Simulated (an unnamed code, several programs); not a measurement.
ZnS (started from an entry of an open crystallographic database), relaxed with PBE in the unnamed code (plane waves, PAW): the symmetry is F-43m (No. 216, cubic); a = 5.443 Å in the conventional setting, 20.16 Å³ an atom. Zn is surrounded by 4 S at 2.36 Å; S is surrounded by 4 Zn at 2.36 Å. The cell was then scaled with its shape and fractional coordinates held. Calculated for a static, non-magnetic cell.

| V (Å³/atom) | E (meV/atom) |
| --- | --- |
| 18.948 | 17.94 |
| 20.157 | 0.00 |
| 20.762 | 3.58 |
| 21.366 | 13.88 |

(1) Pass a cubic E = c₀ + c₁u + c₂u² + c₃u³, with u = V − 20.308 Å³, through these points.

(2) Where is the minimum, and what bulk modulus follows?

(3) Predict the energy and the pressure at the withheld volume, 19.552 Å³.

Answers

(1) c₀ = 0.20, c₁ = +2.894, c₂ = 10.467, c₃ = -0.9229 (meV and Å³).

(2) dE/du = 0 at u = -0.136, so V₀ = 20.17 Å³. B = V₀ d²E/dV² = 20.17 × (2c₂ + 6c₃u) = 20.17 × 21.685 = 437 meV/Å³, and 1 meV/Å³ is 0.16022 GPa: 70 GPa. A third-order Birch-Murnaghan fit to all five points gives 20.17 Å³ and 69 GPa.

(3) With u = -0.756: E ≈ 4.39 meV and P = −dE/dV ≈ +2.33 GPa. The run gives 4.30 meV and, from its stress, +2.31 GPa.

Run times: 5 of the runs behind this (PBE single point; inputs of 2 atoms) needed 0.61 to 0.62 s of wall time each (median 0.62 s), on 2 threads of Arm Neoverse V1. Launch command: `dft run input.yaml --threads 2 --pin off --max-ram 3686MiB --backend cpu --events-out ev --progress --plain --runs-dir out`. The hosts were shared, and the unnamed code was a development build.
